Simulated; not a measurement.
## Ga2S3: do energies and stresses tell the same story?

All numbers below come from DFT r2SCAN, scalar-relativistic, plane waves, PAW.

Settings: cutoff 500 eV, Γ-centred mesh 10×10×10 on the computed 5-atom cell, Gaussian smearing of 0.02 eV; no spin polarisation.

Relaxed cell: Imm2, a = 3.676 Å, b = 11.134 Å, c = 5.358 Å, α = 90.00°, β = 90.00°, γ = 90.00°, 5 atoms in the primitive cell. Whether it is the stable form of this composition wasn't checked.

Energies at zero smearing and pressures from the stress tensor, at volumes with shape and atoms relaxed:
```csv
V (Å³/atom),E − E(first) (meV/atom),P (GPa)
20.616,0.00,2.66
21.274,-7.82,1.18
21.932,-10.18,-0.01
22.590,-8.10,-0.96
23.248,-2.44,-1.76
```

Question: Check P = −dE/dV between neighbouring volumes, and get the bulk modulus from the pressures alone.

Answer: With 1 eV/Å³ = 160.2 GPa:
| middle V (Å³/atom) | −ΔE/ΔV (GPa) | mean P (GPa) |
| --- | --- | --- |
| 20.945 | 1.905 | 1.921 |
| 21.603 | 0.574 | 0.588 |
| 22.261 | -0.505 | -0.483 |
| 22.919 | -1.379 | -1.359 |

The two differ by 0.02 GPa at most. The mean of two end pressures misses the average over a step by about ΔV² P″/12, up to 0.02 GPa here; with that taken off 0.01 GPa remains. Around V = 21.932 Å³/atom, the two neighbours give B = −V ΔP/ΔV = 21.932 × 2.14 / 1.316 = 35.7 GPa, against B0 = 35.9 GPa from the Birch–Murnaghan fit of the energies.

Wall time of the runs with 5 atoms in the input, where recorded: r2SCAN cell relaxation, 2.6 min; r2SCAN single point, 2.6 min; r2SCAN fixed-volume relaxation (4 runs), 2.9 to 4.2 min each. They ran on one thread (processor not recorded). The times give a sense of scale, and aren't a controlled comparison. The program was a development build.
